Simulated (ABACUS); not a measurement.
HRh:

```xyz
2
Lattice="0.0000 2.0125 2.0125 2.0125 0.0000 2.0125 2.0125 2.0125 0.0000" Properties=species:S:1:pos:R:3 pbc="T T T"
Rh    0.0000    0.0000    0.0000
H     2.0125    2.0125    2.0125
```

The cell comes from a database or a generator and needn't be the stable form of this composition.

| Property | Result |
| --- | --- |
| Program | ABACUS 3.10.1 |
| Task | single point |
| Functional | PBE |
| Potentials or basis | PseudoDojo NC SR 0.4.1 PBE standard |
| Cutoff | 1211 eV |
| Density cutoff | 4844 eV |
| Basis | plane waves |
| k mesh | 11 × 11 × 11 |
| Occupations | fermi-dirac, width 0.05 eV |
| Spin | no spin polarisation |

On this cell: pressure 2.6 GPa; largest force zero by symmetry; band gap on the k mesh none (metal or under the smearing width).

The same run follows on a disturbed copy (atoms moved at random, drawn with an rms of 0.05 Å):

```
CELL_PARAMETERS angstrom
0.00000 2.01248 2.01248
2.01248 0.00000 2.01248
2.01248 2.01248 0.00000
ATOMIC_POSITIONS crystal
Rh 0.00678 0.97887 0.98294
H 0.48895 0.51644 0.50036
```

**Question.** What changes?

**Answer.** The energy (extrapolated to zero smearing) moves by +1.0 meV/atom; pressure 3.1 GPa; largest force 0.045 eV/Å; band gap on the k mesh none (metal or under the smearing width).

Forces in eV/Å, atoms in the order of the input:
```
Rh   0.044  0.000  0.011
H   -0.044  0.000 -0.011
```

Stress tensor (GPa, compression positive):
```
 3.60  0.00 -0.04
 0.00  2.84  0.00
-0.04  0.00  2.93
```

Run times: of two timed runs behind this (PBE single point; inputs of 2 atoms), the shorter took 4.3 s of wall time and the longer 41 s, on 4 MPI ranks of AMD EPYC 7R13 (Zen 3). Launch command: `OMP_NUM_THREADS=1 mpirun -np 4 abacus > log`. The hosts were shared with other jobs.
